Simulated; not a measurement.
BaSrO₂ (R-3m) from a database of computed structures was relaxed with 4 functionals, cell and atoms free, the symmetry of the start kept (meshes: PBE 8×8×8, r2SCAN 8×8×8, PBEsol 8×8×8, LDA 8×8×8). No spin polarisation and no zero-point or thermal motion.

The LDA result:
```cif
data_structure
_symmetry_space_group_name_H-M 'R-3m:H'
_symmetry_Int_Tables_number 166
_cell_length_a 3.7021
_cell_length_b 3.7021
_cell_length_c 18.2750
_cell_angle_alpha 90.000
_cell_angle_beta 90.000
_cell_angle_gamma 120.000
_cell_volume 216.91
loop_
_atom_site_label
_atom_site_type_symbol
_atom_site_symmetry_multiplicity
_atom_site_Wyckoff_symbol
_atom_site_fract_x
_atom_site_fract_y
_atom_site_fract_z
_atom_site_occupancy
Ba1 Ba 3 a 0.00000 0.00000 0.00000 1
Sr1 Sr 3 b 0.33333 0.66667 0.16667 1
O1 O 6 c 0.66667 0.33333 0.08861 1
```

Space group R-3m (No. 166), trigonal; a = 3.702 Å, c = 18.275 Å in the conventional setting, 18.08 Å³ an atom. Ba is surrounded by 6 O at 2.68 Å; Sr is surrounded by 6 O at 2.57 Å; O is surrounded by 3 Sr at 2.57 Å and 3 Ba at 2.68 Å.

Question: Order the functionals by the relaxed volume, smallest first.
A. LDA
B. r2SCAN
C. PBE
D. PBEsol

Answer: A (18.08 Å³/atom), D (18.68 Å³/atom), B (19.16 Å³/atom), C (19.53 Å³/atom).

Question: How does the cell change with r2SCAN?

Answer: a = 3.776 Å, c = 18.621 Å; the volume differs by +6.0 % from LDA's. Around Ba lie 6 O at 2.73 Å; around Sr lie 6 O at 2.62 Å; around O lie 3 Sr at 2.62 Å and 3 Ba at 2.73 Å.

Question: How does the cell change with PBE?

Answer: a = 3.802 Å, c = 18.717 Å; the volume differs by +8.0 % from LDA's. Ba is surrounded by 6 O at 2.75 Å; Sr is surrounded by 6 O at 2.64 Å; O is surrounded by 3 Sr at 2.64 Å and 3 Ba at 2.75 Å.

Question: Held at the r2SCAN cell, what mean stress do LDA and PBE find, and does its sign point to their own minimum?

Answer: Yes. LDA -4.79 GPa, and its relaxed volume is -5.7 % from r2SCAN's; PBE +1.46 GPa, and its relaxed volume is +1.9 % from r2SCAN's. Compression counts positive, so a positive stress asks for a larger cell.

The PAW potentials are those of the set soft_1; totals can't be set beside those of other sets.

Wall time of the runs with 4 atoms in the input: LDA single point, 9.1 s; PBE band structure, 13 s; PBE relaxation, 32 s; LDA relaxation, 47 s; PBEsol relaxation, 57 s; r2SCAN relaxation, 60 s. They ran on 2 threads of Arm Neoverse N1. Launch command: `dft run input.yaml --threads 2 --pin off --max-ram 2211MiB --backend cpu --events-out ev --progress --plain --runs-dir out`. This isn't a like-for-like benchmark. The hosts were shared with other jobs. The program was a development build.
